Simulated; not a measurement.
A relaxed cell of SiRu₂ is given with its symmetry left out. The cell was found from a structure generator's guess, not taken from experiment.

Theory: DFT PBE, scalar-relativistic, plane waves, PAW. Cutoff 420 eV, Γ-centred mesh, Gaussian smearing, no spin polarisation.

```
Si Ru
1.0
     0.00000    2.86993    2.86993
     2.86993    0.00000    2.86993
     2.86993    2.86993    0.00000
Si Ru
1 2
Direct
  0.00000 0.00000 0.00000
  0.75000 0.75000 0.75000
  0.50000 0.50000 0.50000
```

Energies over the elements count from the elements' standard structures at the same level, with no fitted energy shifts.

Question: What space group does it have?

Answer: F-43m (No. 216). Conventional cell: a = 5.740 Å. Si is surrounded by 4 Ru at 2.49 Å and 6 Ru at 2.87 Å; around Ru on its first site lie 4 Ru at 2.49 Å and 4 Si at 2.49 Å; Ru on its second site is surrounded by 4 Ru at 2.49 Å and 6 Si at 2.87 Å.

Question: How far does it lie from the elements in energy?

Answer: +0.02 eV/atom. The formation energy is too near zero to say whether this cell lies below the elements.

Question: Is it a metal?

Answer: Yes, bands cross the Fermi level on the 14×14×14 mesh.

The last run used a 14×14×14 mesh for its 3-atom cell and Gaussian smearing of 0.10 eV. The k mesh leaves some 4 meV/atom of noise in the energy of each metallic cell. A later test with randomly moved atoms came back to the same energy, though modes that don't fit the test's cell weren't probed. Another cell of SiRu2 relaxed alike, in Pnma (a Materials Project cell), lies 0.41 eV/atom lower, so this cell isn't the stable form at this level.

Wall times, where recorded: PBE single point (2 runs, 3 atoms), 1.1 to 4.6 s each; PBE cell relaxation (3 runs, 3 to 12 atoms), 6.9 s to 8.3 min each. They ran on one thread of Intel Xeon Platinum 8488C (Sapphire Rapids). Launch command: `dft run input.yaml --threads 1 --pin off --max-ram 2560MiB --backend cpu --events-out ev --progress --plain --runs-dir out`. Each time covers all that its run computed. The hosts were shared, and the program was a development build.
